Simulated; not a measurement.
# LaNi5H6 (P3m1): the equilibrium volume, part 2 of 2

Aim: the volume at which the pressure of LaNi5H6 (P3m1) vanishes.

DFT PBE, scalar-relativistic, plane waves, PAW. The steps go on from the part before.

## Step 3: Relaxing cell and atoms

input.yaml

```yaml
crystal:
  lattice:
    - [5.3189731, 0.0, 0.0]
    - [-2.65948655, 4.60636582, 0.0]
    - [0.0, 0.0, 4.21525188]
  atoms:
    - { symbol: H, position: [0.008122, 0.504061, 0.886943] }
    - { symbol: H, position: [0.495939, 0.504061, 0.886943] }
    - { symbol: H, position: [0.495939, 0.991878, 0.886943] }
    - { symbol: H, position: [0.645956, 0.822978, 0.361532] }
    - { symbol: H, position: [0.177022, 0.822978, 0.361532] }
    - { symbol: H, position: [0.177022, 0.354044, 0.361532] }
    - { symbol: La, position: [0.0, 0.0, 0.896149] }
    - { symbol: Ni, position: [0.979793, 0.4898965, 0.499486] }
    - { symbol: Ni, position: [0.5101035, 0.4898965, 0.499486] }
    - { symbol: Ni, position: [0.5101035, 0.020207, 0.499486] }
    - { symbol: Ni, position: [0.3333333333, 0.6666666667, 0.049444] }
    - { symbol: Ni, position: [0.6666666667, 0.3333333333, 0.016263] }
basis:
  ecutwfc: 420
kpoints:
  mp_grid: { grid: [9, 9, 8] }
hamiltonian:
  xc: pbe
scf:
  occupations: { method: gaussian, width: 0.05 }
output:
  forces: true
  stress: true
  eigenvalues: true
  write_density: true
  write_potential: true
  elf: true
  volumetric_format: npy
relax:
  adjacent_minimum: "off"
  f_tol: 0.005
  max_steps: 80
  cell: { stress_tol: 0.05 }
```

Run with:

```console
$ dft run input.yaml --threads 8 --pin off --max-ram 14336MiB --backend cpu --events-out ev --progress --plain --runs-dir out
```

What it wrote:

```text
Warning: RAYON_NUM_THREADS=8 ignored (pool sized by the plan → 8); use --threads N
Engine: dft, aarch64-unknown-linux-gnu
Pseudopotentials: kind: paw
Pseudopotential: H, paw, valence charge 1, recommended cutoff 420 eV (normal), H.paw
Pseudopotential: La, paw, valence charge 11, recommended cutoff 420 eV (normal), La.paw
Pseudopotential: Ni, paw, valence charge 18, recommended cutoff 420 eV (normal), Ni.paw
Functional definition: PBE
  parameter kappa = 0.804
  parameter beta = 0.06672455060314922
  exchange = pbe_x(kappa = kappa, mu = beta*pi^2/3)
  correlation = pbe_c(beta = beta)
Crystal: 12 atoms, lattice volume = 103.278 Å³
Basis set: ecut = 420 eV, 2013 PW (Γ), exchange–correlation on 72×72×60 points (8 copies of the dense FFT grid, shifted against one another)
Bands: 66, of which v1, the nominal top of the filled ones, is band 54 counted from 1 (53 counted from 0)
Symmetry: 6 space group operations
Space group: P3m1 (ITA 156), of the structure as read, at distance tolerance 4.7e-5 Å
k-points: 81 of 648 (time reversal used)
Non-local potential: H, projectors of the file, l = 0: 2, l = 1: 1
Non-local potential: La, projectors of the file, l = 0: 3, l = 1: 2, l = 2: 2, l = 3: 3
Non-local potential: Ni, projectors of the file, l = 0: 3, l = 1: 2, l = 2: 3, l = 3: 1
PAW form: soft (Blöchl's): semilocal exchange-correlation on the pseudo side does not see the compensation charge
PAW one-centre angular grid: H, 110 points (default); XC on 64 Gauss nodes
PAW one-centre angular grid: La, 590 points (default); XC on 64 Gauss nodes
PAW one-centre angular grid: Ni, 590 points (default); XC on 64 Gauss nodes
Initial density: superposition of atomic densities (neutral atoms: chi_scale 0, normalization atom), corrected by the library's trained network
Initial wavefunctions: pseudopotential atomic-orbital guess
Functional: x = pbe(κ = 0.804, μ = 0.2195149727645171), c = pbe(β = 0.06672455060314922)
SCF iter   1: F=—  HF=-35546.624618 eV  |F-HF|=—  |Δ(HF+E_count)|=         —  Δρ=1.29e-2  dr2=1.09e-1  ethr=1.77e-3  ⟨swp⟩=5.4  Hψ=18635  notcnv=0  defer=88
preconditioner: auto → Kerker (q_TF=auto, 2.744 Å⁻¹)  [metal: Δε(μ)=0.006 eV  Ē_g=6.317 eV  σ=0.050 eV  W_gap=0.07  n_scr=32 (ndim 8)  ℏωp=29.5 eV  f_vac=0.000  D(μ)=5.69/eV (n_scr^D=58)]
SCF iter   2: F=—  HF=-35546.613476 eV  |F-HF|=—  |Δ(HF+E_count)|=   1.11e-2  Δρ=4.80e-3  dr2=1.48e-2  ethr=1.02e-4  ⟨swp⟩=1.9  Hψ=9171  notcnv=0  defer=203
SCF iter   3: F=—  HF=-35546.611682 eV  |F-HF|=—  |Δ(HF+E_count)|=   1.79e-3  Δρ=1.51e-3  dr2=2.96e-3  ethr=1.39e-5  ⟨swp⟩=2.3  Hψ=6625  notcnv=0  defer=203
SCF iter   4: F=—  HF=-35546.611467 eV  |F-HF|=—  |Δ(HF+E_count)|=   2.15e-4  Δρ=4.36e-4  dr2=2.56e-4  ethr=2.77e-6  ⟨swp⟩=2.1  Hψ=6757  notcnv=0  defer=203
SCF iter   5: F=—  HF=-35546.611437 eV  |F-HF|=—  |Δ(HF+E_count)|=   2.96e-5  Δρ=1.91e-4  dr2=3.88e-5  ethr=2.39e-7  ⟨swp⟩=2.0  Hψ=8564  notcnv=0  defer=203
SCF iter   6: F=—  HF=-35546.611389 eV  |F-HF|=—  |Δ(HF+E_count)|=   4.81e-5  Δρ=7.67e-5  dr2=7.86e-6  ethr=3.63e-8  ⟨swp⟩=2.0  Hψ=7837  notcnv=0  defer=204
SCF iter   7: F=—  HF=-35546.611389 eV  |F-HF|=—  |Δ(HF+E_count)|=   2.52e-7  Δρ=3.93e-5  dr2=2.03e-6  ethr=7.35e-9  ⟨swp⟩=2.4  Hψ=7946  notcnv=0  defer=208
SCF iter   8: F=—  HF=-35546.611389 eV  |F-HF|=—  |Δ(HF+E_count)|=   1.98e-7  Δρ=1.08e-5  dr2=1.32e-7  ethr=1.90e-9  ⟨swp⟩=2.0  Hψ=7406  notcnv=0  defer=210
SCF iter   9: F=-35546.611389 eV  HF=-35546.611389 eV  |F-HF|=1.75e-8  |Δ(HF+E_count)|=   5.15e-9  Δρ=4.84e-6  dr2=2.91e-8  ethr=9.35e-11  ⟨swp⟩=13.7  Hψ=36591  notcnv=0
SCF 1 converged in 9 iterations: F = -35546.611389 eV  dr2 = 2.91e-8
relax step   1: F+E_penalty+E_count = -35546.61138867 eV  Δ(F+E_penalty+E_count) = +0.000e0 eV  max|allowed force component| = 1.300e-1 eV/Å  Δτ_max = 0.0000 Å  P = +2.271 GPa  Ω = 103.278 Å³  (9 SCF iters, dr2 threshold 1.00e-7 eV, accepted)
Crystal: 12 atoms, lattice volume = 105.182 Å³
Basis set: ecut = 420 eV, 2061 PW (Γ), exchange–correlation on 72×72×60 points (8 copies of the dense FFT grid, shifted against one another)
Initial density: handed on by an earlier stage of this run
Initial wavefunctions: those handed on with the density
iter 1 solved again at ethr=5.00e-5 eV; its pass at ethr=3.10e-3 eV (dr2=5.35e-2 eV) is discarded
SCF iter   1: F=—  HF=-35546.639316 eV  |F-HF|=—  |Δ(HF+E_count)|=         —  Δρ=7.42e-3  dr2=5.38e-2  ethr=5.00e-5  ⟨swp⟩=1.9  Hψ=22561  notcnv=0
preconditioner: auto → Kerker (q_TF=auto, 2.736 Å⁻¹)  [metal: Δε(μ)=0.027 eV  Ē_g=6.189 eV  σ=0.050 eV  W_gap=0.30  n_scr=32 (ndim 8)  ℏωp=29.2 eV  f_vac=0.002  D(μ)=5.20/eV (n_scr^D=46)]
SCF iter   2: F=—  HF=-35546.635582 eV  |F-HF|=—  |Δ(HF+E_count)|=   3.73e-3  Δρ=2.57e-3  dr2=9.23e-3  ethr=5.00e-5  ⟨swp⟩=1.9  Hψ=5541  notcnv=0
SCF iter   3: F=—  HF=-35546.634421 eV  |F-HF|=—  |Δ(HF+E_count)|=   1.16e-3  Δρ=9.75e-4  dr2=1.65e-3  ethr=8.62e-6  ⟨swp⟩=1.0  Hψ=5348  notcnv=0
SCF iter   4: F=—  HF=-35546.634172 eV  |F-HF|=—  |Δ(HF+E_count)|=   2.49e-4  Δρ=4.00e-4  dr2=1.68e-4  ethr=1.54e-6  ⟨swp⟩=2.3  Hψ=9169  notcnv=0
SCF iter   5: F=—  HF=-35546.634094 eV  |F-HF|=—  |Δ(HF+E_count)|=   7.78e-5  Δρ=2.22e-4  dr2=4.25e-5  ethr=1.57e-7  ⟨swp⟩=2.0  Hψ=8078  notcnv=0
SCF iter   6: F=—  HF=-35546.634092 eV  |F-HF|=—  |Δ(HF+E_count)|=   2.15e-6  Δρ=6.86e-5  dr2=5.84e-6  ethr=3.98e-8  ⟨swp⟩=2.2  Hψ=6673  notcnv=0
SCF iter   7: F=-35546.634092 eV  HF=-35546.634092 eV  |F-HF|=5.75e-8  |Δ(HF+E_count)|=   2.33e-7  Δρ=1.77e-5  dr2=3.66e-7  ethr=1.12e-9  ⟨swp⟩=10.5  Hψ=46281  notcnv=0
SCF 2 converged in 7 iterations: F = -35546.634092 eV  dr2 = 3.66e-7
  Residual-converged pass: ⟨swp⟩=1.0  Hψ=5672  notcnv=0  max |occ|·‖R‖ = 7.1e-9 eV (tolerance 1.0e-8 eV)  dr2=3.66e-7  dr2_onsite=5.67e-8  max |Δocc| = 4.6e-11
relax step   2: F+E_penalty+E_count = -35546.63409205 eV  Δ(F+E_penalty+E_count) = -2.270e-2 eV  max|allowed force component| = 8.266e-2 eV/Å  Δτ_max = 0.0371 Å  P = +0.141 GPa  Ω = 105.182 Å³  energy of the carried Pulay correction = -1.862e-3 eV  (7 SCF iters, dr2 threshold 1.20e-6 eV, accepted)
Crystal: 12 atoms, lattice volume = 105.783 Å³
iter 1 solved again at ethr=8.58e-6 eV; its pass at ethr=3.10e-3 eV (dr2=9.18e-3 eV) is discarded
SCF iter   1: F=—  HF=-35546.642188 eV  |F-HF|=—  |Δ(HF+E_count)|=         —  Δρ=2.54e-3  dr2=8.44e-3  ethr=8.58e-6  ⟨swp⟩=2.2  Hψ=21543  notcnv=0
preconditioner: auto → Kerker (q_TF=auto, 2.734 Å⁻¹)  [metal: Δε(μ)=0.020 eV  Ē_g=6.143 eV  σ=0.050 eV  W_gap=0.22  n_scr=32 (ndim 8)  ℏωp=29.1 eV  f_vac=0.002  D(μ)=5.21/eV (n_scr^D=46)]
SCF iter   2: F=—  HF=-35546.641087 eV  |F-HF|=—  |Δ(HF+E_count)|=   1.10e-3  Δρ=1.42e-3  dr2=3.62e-3  ethr=7.89e-6  ⟨swp⟩=1.0  Hψ=5346  notcnv=0
SCF iter   3: F=—  HF=-35546.640165 eV  |F-HF|=—  |Δ(HF+E_count)|=   9.22e-4  Δρ=4.70e-4  dr2=3.50e-4  ethr=3.39e-6  ⟨swp⟩=2.2  Hψ=8015  notcnv=0
SCF iter   4: F=—  HF=-35546.640049 eV  |F-HF|=—  |Δ(HF+E_count)|=   1.16e-4  Δρ=2.45e-4  dr2=5.58e-5  ethr=3.27e-7  ⟨swp⟩=2.0  Hψ=8744  notcnv=0
SCF iter   5: F=—  HF=-35546.640048 eV  |F-HF|=—  |Δ(HF+E_count)|=   1.42e-6  Δρ=7.93e-5  dr2=6.82e-6  ethr=5.21e-8  ⟨swp⟩=2.0  Hψ=7650  notcnv=0
SCF iter   6: F=—  HF=-35546.640048 eV  |F-HF|=—  |Δ(HF+E_count)|=   7.48e-8  Δρ=4.14e-5  dr2=1.43e-6  ethr=6.37e-9  ⟨swp⟩=2.1  Hψ=8084  notcnv=0
SCF iter   7: F=-35546.640048 eV  HF=-35546.640048 eV  |F-HF|=3.30e-8  |Δ(HF+E_count)|=   7.64e-9  Δρ=1.03e-5  dr2=7.36e-8  ethr=3.99e-10  ⟨swp⟩=10.0  Hψ=40023  notcnv=0
SCF 3 converged in 7 iterations: F = -35546.640048 eV  dr2 = 7.36e-8
relax step   3: F+E_penalty+E_count = -35546.64004805 eV  Δ(F+E_penalty+E_count) = -5.956e-3 eV  max|allowed force component| = 5.464e-2 eV/Å  Δτ_max = 0.0375 Å  P = -0.480 GPa  Ω = 105.783 Å³  energy of the carried Pulay correction = -2.443e-3 eV  (7 SCF iters, dr2 threshold 4.27e-7 eV, accepted)
[... 12 lines left out ...]
relax step   4: F+E_penalty+E_count = -35546.64523191 eV  Δ(F+E_penalty+E_count) = -5.184e-3 eV  max|allowed force component| = 7.151e-2 eV/Å  Δτ_max = 0.0323 Å  P = -0.325 GPa  Ω = 105.799 Å³  energy of the carried Pulay correction = -2.458e-3 eV  (7 SCF iters, dr2 threshold 8.58e-7 eV, accepted)
[... 12 lines left out ...]
relax step   5: F+E_penalty+E_count = -35546.64714532 eV  Δ(F+E_penalty+E_count) = -1.913e-3 eV  max|allowed force component| = 3.729e-2 eV/Å  Δτ_max = 0.0306 Å  P = -0.188 GPa  Ω = 105.725 Å³  energy of the carried Pulay correction = -2.387e-3 eV  (7 SCF iters, dr2 threshold 6.35e-7 eV, accepted)
[... 10 lines left out ...]
relax step   6: F+E_penalty+E_count = -35546.64774811 eV  Δ(F+E_penalty+E_count) = -6.028e-4 eV  max|allowed force component| = 3.041e-2 eV/Å  Δτ_max = 0.0086 Å  P = +0.007 GPa  Ω = 105.587 Å³  energy of the carried Pulay correction = -2.253e-3 eV  (6 SCF iters, dr2 threshold 1.02e-7 eV, accepted)
[... 10 lines left out ...]
relax step   7: F+E_penalty+E_count = -35546.64785358 eV  Δ(F+E_penalty+E_count) = -1.055e-4 eV  max|allowed force component| = 6.045e-4 eV/Å  Δτ_max = 0.0031 Å  P = +0.002 GPa  Ω = 105.570 Å³  energy of the carried Pulay correction = -2.237e-3 eV  (6 SCF iters, dr2 threshold 5.78e-8 eV, accepted)
Initial wavefunctions: pseudopotential atomic-orbital guess (no wavefunctions were taken with the density)
iter 1 solved again at ethr=1.89e-7 eV; its pass at ethr=3.10e-3 eV (dr2=2.02e-4 eV) is discarded
SCF iter   1: F=—  HF=-35546.648952 eV  |F-HF|=—  |Δ(HF+E_count)|=         —  Δρ=5.00e-4  dr2=5.96e-6  ethr=1.89e-7  ⟨swp⟩=3.1  Hψ=31626  notcnv=0
preconditioner: auto → Kerker (q_TF=auto, 2.734 Å⁻¹)  [metal: Δε(μ)=0.014 eV  Ē_g=6.148 eV  σ=0.050 eV  W_gap=0.16  n_scr=32 (ndim 8)  ℏωp=29.1 eV  f_vac=0.003  D(μ)=5.14/eV (n_scr^D=44)]
SCF iter   2: F=—  HF=-35546.649855 eV  |F-HF|=—  |Δ(HF+E_count)|=   9.03e-4  Δρ=2.54e-4  dr2=1.56e-6  ethr=5.57e-9  ⟨swp⟩=2.0  Hψ=7589  notcnv=0
SCF iter   3: F=—  HF=-35546.650170 eV  |F-HF|=—  |Δ(HF+E_count)|=   3.15e-4  Δρ=5.36e-6  dr2=8.67e-9  ethr=1.46e-9  ⟨swp⟩=2.0  Hψ=6369  notcnv=0
SCF iter   4: F=—  HF=-35546.650170 eV  |F-HF|=—  |Δ(HF+E_count)|=   6.43e-8  Δρ=1.14e-6  dr2=1.44e-9  ethr=8.10e-12  ⟨swp⟩=2.0  Hψ=9157  notcnv=0
SCF iter   5: F=—  HF=-35546.650170 eV  |F-HF|=—  |Δ(HF+E_count)|=  2.98e-10  Δρ=5.31e-7  dr2=3.63e-10  ethr=1.35e-12  ⟨swp⟩=2.2  Hψ=8747  notcnv=0
SCF iter   6: F=—  HF=-35546.650170 eV  |F-HF|=—  |Δ(HF+E_count)|=  3.64e-11  Δρ=2.90e-7  dr2=1.74e-10  ethr=1.00e-12  ⟨swp⟩=6.0  Hψ=27312  notcnv=0
SCF iter   7: F=-35546.650170 eV  HF=-35546.650170 eV  |F-HF|=2.18e-11  |Δ(HF+E_count)|=    0.00e0  Δρ=1.63e-7  dr2=4.39e-11  ethr=1.00e-12  ⟨swp⟩=5.0  Hψ=23109  notcnv=0
SCF 8 converged in 7 iterations: F = -35546.650170 eV  dr2 = 4.39e-11
relax step   8: F+E_penalty+E_count = -35546.65016966 eV  Δ(F+E_penalty+E_count) = -2.316e-3 eV  max|allowed force component| = 5.902e-4 eV/Å  Δτ_max = 0.0000 Å  P = +0.013 GPa  Ω = 105.570 Å³  stress off target by 1.66e-2 GPa  SCF on the basis re-selected at this cell (its energy is not comparable with the rows above)  (7 SCF iters)
basis re-selected at this cell: Δ(F+E_penalty+E_count) = -2.316e-3 eV, ΔP = +0.011 GPa vs the last step (what re-selecting the basis moved, of the pressure what is left beyond the Pulay correction that the steps carried, after the strain that the cell walked since its last selection, with what the two solves' SCF thresholds leave and, on support functions, any second-order correction that the steps lacked; it is no measure of the basis error at this ecutwfc). This SCF's stress stands 1.66e-2 GPa from its target on what of the cell is left free (relax.cell.stress_tol is 5.00e-2 GPa) and its largest allowed force component is 5.90e-4 eV/Å (relax.f_tol is 5.00e-3 eV/Å): within both
SCF converged after 7 iterations
Free energy (F): -35546.650170 eV
Harris-Foulkes:  -35546.650170 eV  (|F-HF|=2.18e-11)
Internal energy: -35546.643747 eV  (E = F + TS)
E sigma→0 (E₀):  -35546.646958 eV
Entropy (-TS):   -0.006423 eV (-0.535 meV/atom)
Fermi energy:    13.801059 eV
--- Per-component energies (eV) ---
  E_band       = -1790.126291
  E_kinetic    = 1694.250343
  E_local      = -22922.869721  (includes V_loc(G=0)·N_el)
  E_nonlocal   = 3295.514648
  E_hartree    = 9814.008825
  E_xc         = -619.102348
  E_vxc        = -766.742413  (∫ρ·V_xc dr)
  E_paw        = -13581.558053  (= ΣΔE_a)
  E_vpaw       = -2718.292427  (= ΣTr[D̂ρ^β])
  E_aug_tail   = -0.004267  (compensation charges beyond the density's cutoff)
  E_ewald      = -13226.883173
  E_smearing   = -0.006423  (= −TS)
  E_closure    = -0.000000  (closes the sum)
  Σ components = -35546.650170   (vs F -35546.650170, Δ=0.00e0)
--- Forces (eV/Å), atoms counted from 1 ---
  atom   1  H     -0.00038606    -0.00022289     0.00059011
  atom   2  H      0.00038606    -0.00022289     0.00059011
  atom   3  H      0.00000000     0.00044579     0.00059011
  atom   4  H      0.00019692     0.00011369    -0.00016461
  atom   5  H     -0.00019692     0.00011369    -0.00016461
  atom   6  H      0.00000000    -0.00022739    -0.00016461
  atom   7  La     0.00000000     0.00000000     0.00012658
  atom   8  Ni     0.00001850     0.00001068    -0.00046508
  atom   9  Ni    -0.00001850     0.00001068    -0.00046508
  atom  10  Ni     0.00000000    -0.00002136    -0.00046508
  atom  11  Ni    -0.00000000     0.00000000     0.00007862
  atom  12  Ni     0.00000000     0.00000000    -0.00008730
  max |Σ_I F_I| component: 8.73e-7 eV/Å
--- Stress (GPa, compression-positive) ---
        0.016594       0.000000      -0.000000
        0.000000       0.016594      -0.000000
        0.000000      -0.000000       0.006892
  P = ⅓ Tr σ = 0.0134 GPa (0.134 kbar)
--- Band table (eV; the first three rows and the last of 81) ---
  k-point 0: bands = ["-89.4227", "-89.2918", "-89.2824", "-89.2824", "-89.2136", "-49.8563", "-49.8451", "-49.8451", "-49.7660", "-49.7306", "-49.7306", "-49.7229", "-49.7102", "-49.7102", "-49.6783", "-49.6487", "-49.6220", "-49.6220", "-49.5775", "-49.5775", "-18.7565", "-2.5883", "-2.5883", "-2.4337", "3.5221", "6.7365", "6.7365", "7.3174", "8.1985", "8.1985", "10.0317", "10.7152", "10.9718", "10.9718", "11.0335", "11.3971", "11.3971", "11.7237", "11.7237", "12.2521", "12.3224", "12.3224", "12.4069", "12.4649", "12.5319", "12.5319", "12.6064", "12.6064", "13.2537", "13.2827", "13.2827", "13.3700", "13.3700", "13.4007", "14.0356", "14.0356", "15.4736", "15.9548", "15.9548", "15.9846", "16.0777", "16.0777", "16.2026", "16.4041", "16.7908", "16.7908"]
  k-point 1: bands = ["-89.4227", "-89.2917", "-89.2824", "-89.2824", "-89.2137", "-49.8557", "-49.8454", "-49.8454", "-49.7664", "-49.7307", "-49.7307", "-49.7217", "-49.7103", "-49.7103", "-49.6783", "-49.6502", "-49.6220", "-49.6220", "-49.5770", "-49.5770", "-18.7539", "-2.5818", "-2.5818", "-2.4892", "3.6645", "6.8010", "6.8010", "7.2181", "8.1551", "8.1551", "10.0772", "10.5619", "10.9888", "10.9888", "11.3275", "11.3736", "11.3736", "11.6931", "11.6931", "12.0554", "12.3404", "12.3404", "12.3907", "12.4559", "12.5340", "12.5340", "12.6310", "12.6310", "13.0249", "13.0249", "13.2539", "13.3280", "13.4770", "13.4770", "13.9322", "13.9322", "15.4133", "15.9314", "15.9314", "15.9937", "16.0693", "16.0693", "16.2333", "16.4816", "17.0447", "17.0447"]
  k-point 2: bands = ["-89.4226", "-89.2915", "-89.2824", "-89.2824", "-89.2139", "-49.8546", "-49.8461", "-49.8461", "-49.7655", "-49.7310", "-49.7310", "-49.7207", "-49.7106", "-49.7106", "-49.6783", "-49.6533", "-49.6220", "-49.6220", "-49.5757", "-49.5757", "-18.7477", "-2.6184", "-2.5661", "-2.5661", "4.0662", "6.8794", "6.9744", "6.9744", "8.0399", "8.0399", "10.1039", "10.5444", "10.9862", "10.9862", "11.3464", "11.3464", "11.6477", "11.6510", "11.6510", "11.8134", "12.3079", "12.3079", "12.3127", "12.4344", "12.5686", "12.5686", "12.6562", "12.6562", "12.8112", "12.8112", "13.2179", "13.2545", "13.3589", "13.3589", "13.7496", "13.7496", "15.5331", "15.8745", "15.8745", "16.0154", "16.0592", "16.0592", "16.1253", "16.8085", "17.3489", "17.3489"]
  k-point 80: bands = ["-89.4226", "-89.2901", "-89.2836", "-89.2824", "-89.2142", "-49.8503", "-49.8478", "-49.8471", "-49.7575", "-49.7319", "-49.7288", "-49.7231", "-49.7106", "-49.7058", "-49.6850", "-49.6500", "-49.6323", "-49.6250", "-49.5745", "-49.5739", "-18.7360", "-2.7569", "-2.6274", "-2.6255", "5.7234", "6.7004", "6.7818", "7.3290", "7.4689", "7.8146", "10.4186", "10.6719", "10.7419", "10.9271", "11.1123", "11.1560", "11.2069", "11.5329", "11.6125", "11.6829", "11.8246", "11.9210", "11.9509", "12.1982", "12.3511", "12.5295", "12.5297", "12.5890", "12.7050", "12.8583", "13.0488", "13.1990", "13.3222", "13.3897", "13.9411", "15.1582", "15.6799", "15.8652", "16.0304", "16.0333", "16.0685", "16.1400", "16.4171", "16.4174", "16.5202", "16.8281"]
--- Relaxed structure (7 steps of the walk, 7 accepted, 1 SCFs on fresh bases) ---
  F+E_penalty+E_count = -35546.65016966 eV   max|allowed force component| = 5.902e-4 eV/Å   (the final SCF, on the basis selected at the relaxed cell)
  cell:  # Å, volume = 105.5697 Å³
    - [5.3711622876681435, 0.0, -1.9452309449517067e-85]
    - [-2.6855811438340718, 4.651562988969553, -6.618054999770484e-34]
    - [-1.541582980304428e-85, -6.056134021852655e-34, 4.225439783756121]
  atoms:
    - { symbol: H, position: [0.006599421385857646, 0.5032997106929289, 0.8904139234972969] }
    - { symbol: H, position: [0.4967002893070712, 0.5032997106929289, 0.890413923497297] }
    - { symbol: H, position: [0.4967002893070711, 0.9934005786141422, 0.8904139234972969] }
    - { symbol: H, position: [0.6246634525621436, 0.812331726281072, 0.35146764146208664] }
    - { symbol: H, position: [0.18766827371892833, 0.812331726281072, 0.35146764146208664] }
    - { symbol: H, position: [0.1876682737189282, 0.3753365474378564, 0.35146764146208664] }
    - { symbol: La, position: [3.241824302837781e-19, 1.8633490104899147e-19, 0.8968689251600257] }
    - { symbol: Ni, position: [0.9773967514518426, 0.4886983757259214, 0.5042310558784375] }
    - { symbol: Ni, position: [0.5113016242740787, 0.4886983757259214, 0.5042310558784375] }
    - { symbol: Ni, position: [0.5113016242740788, 0.02260324854815728, 0.5042310558784375] }
    - { symbol: Ni, position: [0.3333333333333333, 0.6666666666666667, 0.051562623400506775] }
    - { symbol: Ni, position: [0.6666666666666667, 0.33333333333333337, 0.018969588926003745] }
```

It took 98 s on 8 threads of Arm Neoverse V1, shared host; peak memory 0.91 GiB.

The steps of the relaxation:

```tsv
step	energy from step 1 (meV/atom)	largest force component (eV/Å)	pressure (GPa)	volume (Å³/atom)
1	0.0	0.130	2.27	8.607
2	-1.9	0.083	0.14	8.765
3	-2.4	0.055	-0.48	8.815
4	-2.8	0.072	-0.33	8.817
5	-3.0	0.037	-0.19	8.810
6	-3.0	0.030	0.01	8.799
7	-3.0	0.001	0.00	8.797
8	-3.2	0.001	0.01	8.797
```

Step 1 is the start. Step 8 repeats the geometry before it on a plane-wave basis chosen anew for the final cell, which shifts the energy by -0.2 meV/atom.

Read off: volume 8.797 Å³/atom, pressure 0.01 GPa, a metal on this mesh.

## Step 4: The cell, before and after

How the cell compares, before and after:

| cell as typed | before | after | change |
| --- | --- | --- | --- |
| a (Å) | 5.319 | 5.371 | +1.0 % |
| b (Å) | 5.319 | 5.371 | +1.0 % |
| c (Å) | 4.215 | 4.225 | +0.2 % |
| volume (Å³/atom) | 8.607 | 8.797 | +2.2 % |
| shortest distance (Å) | 1.638 | 1.637 | -0.1 % |
| space group | P3m1 | P3m1 | same |

## Step 5: Results

This closing draws on all 2 parts. Changes of volume or cell count from the first structure of part 1.

| quantity | value |
| --- | --- |
| volume | 8.797 Å³/atom |
| pressure | 0.01 GPa |
| conventional cell | a = 5.371 Å, b = 5.371 Å, c = 4.225 Å, α = 90.00°, β = 90.00°, γ = 120.00° |
| gap on the mesh | none (metal) |

What this shows: Over the 2 runs shown the cell moved from 8.61 to 8.80 Å³/atom, a change of +2.2 %, where the pressure is zero within 0.01 GPa. Spin polarisation wasn't allowed in this run.
